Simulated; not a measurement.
What a change of settings does: ZrB

First run: DFT, PBE, PAW with the program's default frozen-core files, scalar-relativistic.

Command: `dft run input.yaml --threads 1 --pin off --max-ram 2048MiB --backend cpu --events-out ev --progress --plain --runs-dir out` It took 6.4 s on 1 thread of Arm Neoverse V1 (shared host), peak memory 0.33 GiB.

```yaml
crystal:
  lattice:
    - [0.0, 2.325, 2.325]
    - [2.325, 0.0, 2.325]
    - [2.325, 2.325, 0.0]
  atoms:
    - { symbol: Zr, position: [-0.105, -0.105, 0.105] }
    - { symbol: B, position: [0.605, 0.605, 0.395] }
kpoints:
  mp_grid: { grid: [11, 11, 11] }
scf:
  occupations: { method: fermi_dirac, width: 0.05 }
hamiltonian:
  xc: pbe
  pseudopotentials: { kind: paw }
output:
  forces: true
  stress: true
  eigenvalues: true
  populations: true
```

The cell is entry 9008776 of the Crystallography Open Database, unrelaxed.

This run: one bond, the shortest of the undistorted cell, set to 1.349 Å.

It converges in 7 SCF iterations at a pressure of 118.2 GPa, largest force 41.192 eV/Å, cutoff 420 eV.

The input is then changed:

```diff
   occupations: { method: fermi_dirac, width: 0.05 }
+  n_extra_bands: 2
 hamiltonian:
   xc: pbe
-  pseudopotentials: { kind: paw }
+  pseudopotentials: { kind: nc }
 output:
   populations: true
+  write_density: true
+  write_potential: true
+  elf: true
+  volumetric_format: npy
```

**Question.** What does the second run give?

**Answer.** It converges in 8 SCF iterations at a pressure of 117.7 GPa, largest force 41.040 eV/Å, cutoff 1116 eV. More than one line changes, and not each need have an effect. Results part of its log:
```
SCF 1 converged in 8 iterations: F = -1446.988002 eV  dr2 = 3.68e-9
SCF converged after 8 iterations
Free energy (F): -1446.988002 eV
Harris-Foulkes:  -1446.988002 eV  (|F-HF|=5.18e-10)
Internal energy: -1446.973051 eV  (E = F + TS)
E sigma→0 (E₀):  -1446.980526 eV
Entropy (-TS):   -0.014951 eV (-7.476 meV/atom)
Fermi energy:    15.003515 eV
--- Per-component energies (eV) ---
  E_band       = -55.666209
  E_kinetic    = 485.775540
  E_local      = -928.377007  (includes V_loc(G=0)·N_el)
  E_nonlocal   = 242.807012
  E_hartree    = 210.521334
  E_xc         = -316.142208
  E_vxc        = -276.914872  (∫ρ·V_xc dr)
  E_ewald      = -1141.557721
  E_smearing   = -0.014951  (= −TS)
  E_closure    = 0.000000  (closes the sum)
  Σ components = -1446.988002   (vs F -1446.988002, Δ=0.00e0)
--- Forces (eV/Å), atoms counted from 1 ---
  atom   1  Zr     0.00000000     0.00000000    41.04036379
  atom   2  B      0.00000000     0.00000000   -41.04039331
  max |Σ_I F_I| component: 2.95e-5 eV/Å
--- Stress (GPa, compression-positive) ---
        7.305074       0.000000       0.000000
        0.000000       7.305074       0.000000
        0.000000       0.000000     338.565164
  P = ⅓ Tr σ = 117.7251 GPa (1177.251 kbar)
--- Band table (eV; the first three rows and the last of 126) ---
  k-point 0: bands = ["-33.6412", "-12.8766", "-10.7345", "-10.7345", "7.1496", "11.7106", "11.7106", "15.4296", "16.5067", "18.2076"]
  k-point 1: bands = ["-33.6330", "-12.9017", "-10.7879", "-10.7469", "7.3671", "11.6656", "11.8080", "15.3777", "16.4972", "18.0428"]
  k-point 2: bands = ["-33.6111", "-12.9714", "-10.9244", "-10.7799", "7.9539", "11.5556", "12.0469", "15.2046", "16.6221", "17.7900"]
  k-point 125: bands = ["-33.5006", "-13.5408", "-11.1572", "-11.1178", "10.1944", "13.2315", "14.3959", "15.4155", "16.1404", "19.7081"]
--- Löwdin populations: 2 sites ---
  site symbol       q [e]
     0     Zr     11.5468
     1      B      3.3827
  spilling = 0.004700 (of n_electrons = 15.000000)
```
